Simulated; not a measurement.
SiC with Bi replacing C: field gradients at two levels of theory

Cell: a supercell of SiC (space group P6_3mc) built from a structure deposited in the COD, with the ions relaxed around the defect (PBE).

Space group P3m1 (No. 156); a = 6.1900, c = 15.1700 Å, γ = 120.00°.

| site | Wyckoff | site symmetry | x | y | z |
| --- | --- | --- | --- | --- | --- |
| Si1 | 1a | 3m. | 0.0000 | 0.0000 | 0.1547 |
| Si2 | 3d | .m. | 0.0002 | 0.5001 | 0.1281 |
| Si5 | 1a | 3m. | 0.0000 | 0.0000 | 0.6246 |
| Si6 | 3d | .m. | 0.9984 | 0.4992 | 0.6228 |
| Si9 | 3d | .m. | 0.1697 | 0.3393 | 0.2980 |
| Si11 | 1c | 3m. | 0.6667 | 0.3333 | 0.2940 |
| Si13 | 3d | .m. | 0.3346 | 0.1673 | 0.7886 |
| Si14 | 1b | 3m. | 0.3333 | 0.6667 | 0.7814 |
| Si17 | 3d | .m. | 0.2084 | 0.4167 | 0.9428 |
| Si19 | 1c | 3m. | 0.6667 | 0.3333 | 0.9606 |
| Si21 | 3d | .m. | 0.3338 | 0.1669 | 0.4590 |
| Si22 | 1b | 3m. | 0.3333 | 0.6667 | 0.4621 |
| Bi | 1a | 3m. | 0.0000 | 0.0000 | 0.9976 |
| C26 | 3d | .m. | 0.9920 | 0.4960 | 0.0041 |
| C29 | 1a | 3m. | 0.0000 | 0.0000 | 0.4999 |
| C30 | 3d | .m. | 0.9981 | 0.4990 | 0.4995 |
| C33 | 3d | .m. | 0.1719 | 0.3438 | 0.1756 |
| C35 | 1c | 3m. | 0.6667 | 0.3333 | 0.1700 |
| C37 | 3d | .m. | 0.3352 | 0.1676 | 0.6643 |
| C38 | 1b | 3m. | 0.3333 | 0.6667 | 0.6590 |
| C41 | 3d | .m. | 0.1685 | 0.3370 | 0.8222 |
| C43 | 1c | 3m. | 0.6667 | 0.3333 | 0.8333 |
| C45 | 3d | .m. | 0.3338 | 0.1669 | 0.3357 |
| C46 | 1b | 3m. | 0.3333 | 0.6667 | 0.3407 |

One atom of each set is listed.

First run. Level of theory: DFT, PBE, plane waves and PAW, scalar-relativistic, 420 eV cutoff, Γ-centred 4×4×2 k-points, Fermi–Dirac smearing 0.01 eV, cell charge -1.

```csv
site,V_zz (10²¹ V/m²),η
Si1,1.39,0.00
Si2,0.59,0.84
Si6,-0.32,0.62
Si9,0.60,0.53
Si11,-0.44,0.00
Si13,0.59,0.90
Si14,0.48,0.00
Si17,-1.78,0.83
Si19,0.88,0.00
Bi,14.86,0.00
C26,-1.14,0.68
C37,-0.26,0.60
C38,-0.67,0.00
C41,-0.33,0.22
```

Second run. The same atoms and settings, except that the functional is r2SCAN and the cutoff is 500 eV.

Question: Given the first result, estimate the second.

Answer: 

| site | V_zz | η | change of V_zz |
| --- | --- | --- | --- |
| Si1 | 1.23 | 0.00 | -0.16 |
| Si2 | -0.65 | 0.99 | – |
| Si6 | -0.27 | 0.80 | +0.05 |
| Si9 | 0.65 | 0.63 | +0.05 |
| Si11 | -0.57 | 0.00 | -0.13 |
| Si13 | 0.73 | 0.77 | +0.14 |
| Si14 | 0.69 | 0.00 | +0.21 |
| Si17 | -2.08 | 0.64 | -0.30 |
| Si19 | 1.05 | 0.00 | +0.17 |
| Bi | 22.4 | 0.00 | +7.55 |
| C26 | -1.37 | 0.64 | -0.23 |
| C37 | -0.31 | 0.52 | -0.05 |
| C38 | -0.72 | 0.00 | -0.05 |
| C41 | -0.38 | 0.32 | -0.05 |

The largest change of V_zz along a kept axis is on Bi, from 14.86 to 22.4. In per cent, |V_zz| changes by +51 on Bi (all sites that start above 2). Where |V_zz| stays above 0.1 and the axes keep their order, η moves most on Si17, from 0.83 to 0.64. On Si2 the largest principal value lies along another axis in the second run, so the two V_zz can't be compared directly. The table leaves out 10 of the 24 sites, with |V_zz| up to 0.73; their tensors move by 0.05 at most along any direction. The statements above cover all sites.

The run isn't spin-polarised, and a state with spin may lie lower. The defect repeats with the cell of 48 atoms, so it feels its images: sites between two images don't show the values beside a lone defect, and zeros or small values of η there can come from the images' arrangement. C and Si carry a gradient in the pure host already, so the values there aren't the defect's effect alone. The relaxation keeps the site symmetry 3m of the start, so the impurity can move only along its axis; a distortion that would localise the partly filled state isn't explored. A uniform background compensates the cell's charge. The defect cell has no gap above 0.1 eV on its mesh, so the values can hang on the smearing and the k-mesh. Spin–orbit coupling is left out, which by the program's warning shifts gradients at and beside heavy atoms such as Bi by some per cent, and by up to a factor of two.
For the first run: The cell keeps the host's lattice, where the PBE pressure is 10 GPa (in a charged cell this depends on the convention for the mean potential).
For the second run: The cell keeps the host's lattice, where the r2SCAN pressure is 6 GPa (in a charged cell this depends on the convention for the mean potential).

Timing: of two timed runs behind this (inputs of 48 atoms), the shorter needed 3.7 min of wall time and the longer 8.7 min, on one thread of Arm Neoverse V1. Launch command: `dft run input.yaml --threads 1 --pin off --max-ram 3072MiB --backend cpu --events-out ev --progress --plain --runs-dir out`. The machines were shared with other jobs. The program was a development build.
